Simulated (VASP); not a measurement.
A run of VASP 6.6.1 is set up as follows.

Contents of INCAR:

```
PREC     = Accurate       # precision mode
ENCUT    = 520            # plane-wave cutoff, eV
EDIFF    = 1E-7           # SCF threshold, eV
ISMEAR   = -1             # smearing method
SIGMA    = 0.05           # smearing width, eV
LREAL    = F              # projectors in reciprocal space
LASPH    = T              # aspherical terms in the spheres
NELM     = 60             # most SCF steps
ALGO     = Normal         # electronic algorithm
ISIF     = 2              # what is computed and relaxed
LWAVE    = F              # write WAVECAR
LCHARG   = T              # write CHGCAR
GGA      = PE             # functional
LELF     = T              # ELF
LVHAR    = T            
NBANDS   = 17             # bands
```

Contents of KPOINTS:

```
Automatic mesh
0
Gamma
  8 8 8
```

POSCAR

```
GeSe
1.0
    0.0000000000      2.8270532281      2.8270532281
    2.8270532281      0.0000000000      2.8270532281
    2.8270532281      2.8270532281      0.0000000000
Se Ge
1 1
Direct
    0.5000000000      0.5000000000      0.5000000000
    0.0000000000      0.0000000000      0.0000000000
```

Potentials or basis: VASP PAW PBE potentials, release 64 (Se, Ge_d).

The run is started by

```bash
$ cat potpaw_PBE.64/Se/POTCAR potpaw_PBE.64/Ge_d/POTCAR > POTCAR
$ mpirun -np 1 vasp_std > vasp.out
```

(1) Predict the pressure.

(2) What does it give for the band gap on the k mesh?

Answers

(1) 0.3 GPa.

(2) 0.07 eV, direct.

Time and hardware: the PBE single point behind this (2 atoms in its input) took 16 s of wall time on one MPI rank of Intel Xeon Platinum 8488C (Sapphire Rapids). The host was shared with other jobs, which can slow a run.
